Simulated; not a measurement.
The system is EuCd2Sb2.

```
Eu Sb Cd
1.0
     4.74392    0.00000    0.00000
    -2.37196    4.10836    0.00000
     0.00000    0.00000    7.70452
Eu Sb Cd
1 2 2
Cartesian
  0.0000 0.0000 0.0000
  0.0000 2.7389 1.8921
  2.3720 1.3695 5.8124
  0.0000 2.7389 4.8900
  2.3720 1.3695 2.8145
```

The cell is a database's computed one.

Base run:

| Property | Result |
| --- | --- |
| Program | unnamed code |
| Functional | BLYP |
| Potentials or basis | built-in PAW |
| Cutoff | 420 eV (not typed: the program's choice for these potentials) |
| k mesh | 7 × 7 × 4 |
| Occupations | fermi-dirac, width 0.05 eV |
| Spin | collinear spin, ferromagnetic start |
| Starting moments | [7.0, 0.0, 0.0, 0.0, 0.0] μB |

Its results: band gap on the k mesh none (metal or under the smearing width); pressure 3.7 GPa; net moment 6.96 μB per cell; site moments Eu +6.86; Sb -0.02; Cd +0.00 μB; largest force 0.225 eV/Å.

Task: The run is repeated on the same cell with these changes: functional from BLYP to PBE; occupations from fermi-dirac, width 0.05 eV to gaussian, width 0.012 eV. What comes out?

Result: Band gap on the k mesh none (metal or under the smearing width); pressure 0.6 GPa; net moment 6.97 μB per cell; site moments Eu +6.86; Sb -0.02; Cd -0.00 μB; largest force 0.133 eV/Å.

Caveats: spin-orbit coupling is left out, which moves the levels of the heavy elements; a cell with one magnetic atom can't hold antiferromagnetic order, which such compounds often take; without U or exact exchange the f levels are misplaced, which can close gaps and shift moments and volumes; the PAW data sets come from PBE, with cores solved anew for the run's functional, which leaves a small shift of forces and pressure (some runs).

Wall times with 5 atoms in the input: PBE single point, 13 s; BLYP band structure, 30 s. They ran on 2 threads of Intel Xeon 6975P-C (Granite Rapids). Launch command: `dft run input.yaml --threads 2 --pin off --max-ram 5632MiB --backend cpu --events-out ev --progress --plain --runs-dir out`. Each time covers all that its run computed. The hosts were shared, so the times are rough. The program was a development build.
